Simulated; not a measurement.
## K2HfF6 — electrostatic potentials at the F nuclei

Cell: a computed structure from the Materials Project (it need not be an observed phase) whose atoms were relaxed with PBE, the cell held.

```cif
data_K2HfF6
_symmetry_space_group_name_H-M 'C2/c'
_symmetry_Int_Tables_number 15
_cell_length_a 6.5232
_cell_length_b 11.3354
_cell_length_c 6.8310
_cell_angle_alpha 90.000
_cell_angle_beta 90.920
_cell_angle_gamma 90.000
loop_
_atom_site_label
_atom_site_type_symbol
_atom_site_symmetry_multiplicity
_atom_site_Wyckoff_symbol
_atom_site_fract_x
_atom_site_fract_y
_atom_site_fract_z
K K 8 f 0.4814 0.8443 0.9985
Hf Hf 4 e 0.5000 0.5502 0.7500
F7 F 8 f 0.5306 0.3993 0.9520
F11 F 8 f 0.3075 0.3027 0.2256
F13 F 8 f 0.7067 0.9881 0.7775
```

One atom of each set is listed; the run and its k-mesh use a cell of 18 atoms with edges of 6.54, 6.54, 6.83 Å.

Level of theory: DFT, PBE, plane waves and PAW, scalar-relativistic, 420 eV cutoff, Γ-centred 4×4×3 k-points, Fermi–Dirac smearing 0.02 eV.

The potential at a nucleus is that of all electrons and the other nuclei. A higher potential binds the core electrons more strongly, so differences between sites of one element are the initial-state part of core-level shifts.

(1) Rank the F sites by the potential at the nucleus, lowest first, and give each against the lowest.
A. F11: 1 Hf at 2.09 Å; also 4 K at 2.66–2.73 Å
B. F13: 1 Hf at 2.05 Å; also 4 K at 2.68–3.05 Å
C. F7: 2 Hf at 2.13–2.20 Å, angle 112°; also 2 K at 2.78–3.02 Å

## Answers

(1) A (0.00 V), B (0.09 V), C (0.99 V).

Time and hardware: the run behind this (18 atoms in its input) needed 67 s of wall time on 4 threads of Intel Xeon at 2.5 GHz (Skylake/Cascade Lake), with a peak memory of 1.1 GiB. The command was `dft run input.yaml --threads 4 --pin off --max-ram 8192MiB --backend cpu --events-out ev --progress --plain --runs-dir out`. The host was shared, and the program was a development build.
